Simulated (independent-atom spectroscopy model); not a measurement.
## Electron backscattering and penetration of KH₄O₂F

Material: KH₄O₂F, density 1.647 g/cm³ (from a DFT-relaxed cell). Simulated by single-scattering Monte Carlo in a thick homogeneous target (6000 tracks per energy, so values carry statistical noise): Dirac partial-wave elastic cross sections of free atoms and continuous slowing down by the Joy-Luo formula, without straggling or secondary electrons. Tracks are followed down to 3 % of the beam energy or 100 eV, whichever is larger.

Beam tilt 0° from the normal.

```tsv
beam (keV)	backscatter coefficient	mean exit energy / beam energy	depth holding 99 % of tracks (nm)	median deposition depth (nm)	radius holding 90 % of exits (nm)
7	0.13	0.61	810	320	510
10	0.13	0.59	1500	590	920
25	0.11	0.59	7400	2900	4600
```

Run: 1.1 s of CPU time on 1 thread of Intel(R) Xeon(R) Processor @ 2.60GHz (shared host), peak memory 0.87 GiB.
